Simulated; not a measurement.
# Calculated S-33 NMR of the central transition for ThS₂

Cell: a COD entry whose atoms were relaxed with PBE, the cell held.

Space group Pnma (No. 62); a = 7.2630, b = 4.2670, c = 8.6170 Å.

```
site  Wyckoff  site symmetry       x       y       z
  Th       4c            .m.  0.7504  0.7500  0.1183
  S5       4c            .m.  0.1394  0.7500  0.0705
  S9       4c            .m.  0.5280  0.7500  0.8344
```

One atom of each set is listed.

Level of theory: DFT, PBE, plane waves and PAW, scalar-relativistic, 420 eV cutoff, Γ-centred 4×7×4 k-points, Fermi–Dirac smearing 0.02 eV.

S-33 has I = 3/2 and Q = -69.40 mb (Pyykkö 2018); at 18.8 T its Larmor frequency is ν₀ = 61.5 MHz. Only the quadrupole interaction is simulated: positions count from each site's isotropic chemical shift, and J coupling is left out, as are shift anisotropy and dipolar coupling, which fast spinning averages.

Problem. What does the S-33 spectrum (fast magic-angle spinning) show for each site?

Solution. 

```csv
site,first shell,C_Q (MHz),η,P_Q (MHz),δ_QIS (ppm),breadth (kHz)
S5,4 Th at 2.80–2.86 Å,-3.64,0.34,3.71,-91.1,12.9
S9,5 Th at 2.93–3.26 Å,4.61,0.12,4.62,-141,19.2
```

δ_QIS = −(ν_Q²/30ν₀²)[I(I+1) − 3/4](1 + η²/3) × 10⁶ ppm with ν_Q = 3|C_Q|/[2I(2I−1)]; it falls as 1/B₀² in ppm, and the breadth as 1/B₀ in kHz.

The broadest static pattern spans 50 kHz. The table holds for spinning faster than that; slower spinning leaves sidebands.

Without spin–orbit coupling the gradients at and beside Th can be off by some per cent, at some sites by more.

Run time: the run behind this (12 atoms in its input) needed 2.2 min on one thread of AMD EPYC 7R43 (Zen 3). Command: `dft run input.yaml --threads 1 --pin off --max-ram 3072MiB --backend cpu --events-out ev --progress --plain --runs-dir out`. The host was shared, so the time is rough. The program was a development build.
